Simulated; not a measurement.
## Structure relaxation of YSeF

Level of theory: DFT PBE, scalar-relativistic, plane waves, PAW. Cutoff 420 eV, Γ-centred k mesh, Gaussian smearing, no spin polarisation in the final step.

The start is a database structure of YSeF, space group Pnma (No. 62).

```
CELL_PARAMETERS angstrom
9.91200 0.00000 0.00000
0.00000 4.08000 0.00000
0.00000 0.00000 6.31400
ATOMIC_POSITIONS crystal
Y 0.66470 0.25000 0.46720
Y 0.33530 0.75000 0.53280
Y 0.16470 0.25000 0.03280
Y 0.83530 0.75000 0.96720
Se 0.92160 0.25000 0.26680
Se 0.07840 0.75000 0.73320
Se 0.42160 0.25000 0.23320
Se 0.57840 0.75000 0.76680
F 0.96900 0.75000 0.40400
F 0.03100 0.25000 0.59600
F 0.46900 0.75000 0.09600
F 0.53100 0.25000 0.90400
```

Steps on the 2×4×4 mesh (12 atoms). 12 of 31 steps are shown, and the free energy counts from the last. Trial steps that were taken back and renewals of the plane-wave basis can be among the rows.

```tsv
step	ΔF (meV/atom)	V (Å³/atom)	P (GPa)	largest force component (eV/Å)
1	1717.6	21.28	7.02	3.190
4	993.8	22.29	1.84	1.072
6	635.2	22.40	3.00	0.661
9	265.9	20.63	-0.44	1.154
12	202.8	20.69	0.11	0.223
15	181.3	19.94	0.43	0.244
17	161.9	20.61	0.57	0.082
20	109.8	22.35	-0.71	0.258
23	104.4	22.27	-0.11	0.020
26	4.4	23.28	-0.40	0.074
28	3.4	23.06	0.01	0.011
31	0.0	23.09	-0.06	0.004
```

A final relaxation ran on a 4×4×4 mesh. The relaxed crystal, Pnma (No. 62):

```cif
data_structure
_symmetry_space_group_name_H-M 'Pnma'
_symmetry_Int_Tables_number 62
_cell_length_a 7.6403
_cell_length_b 5.5040
_cell_length_c 6.5778
_cell_angle_alpha 90.000
_cell_angle_beta 90.000
_cell_angle_gamma 90.000
_cell_volume 276.61
loop_
_atom_site_label
_atom_site_type_symbol
_atom_site_symmetry_multiplicity
_atom_site_Wyckoff_symbol
_atom_site_fract_x
_atom_site_fract_y
_atom_site_fract_z
_atom_site_occupancy
Y1 Y 4 c 0.63979 0.25000 0.69371 1
Se1 Se 4 c 0.83901 0.25000 0.07929 1
F1 F 4 c 0.08241 0.75000 0.39880 1
```

For YSeF, the volume per atom is 23.05 Å³. The density is 4.49 g/cm³. The energy over the elements is -2.803 eV/atom and the gap on the 4×4×4 mesh is 2.75 eV.

Energies over the elements count from the elements' standard structures at the same level (F₂ as a molecule), with no empirical corrections.

The final run used a 4×4×4 mesh on its 12-atom cell and 0.02 eV smearing.

Symmetry constrained the relaxation, so the result can be a saddle point.

Cost: 3 runs of about 8.8 core-minutes in all, on Intel Xeon 6975P-C (Granite Rapids) (shared hosts).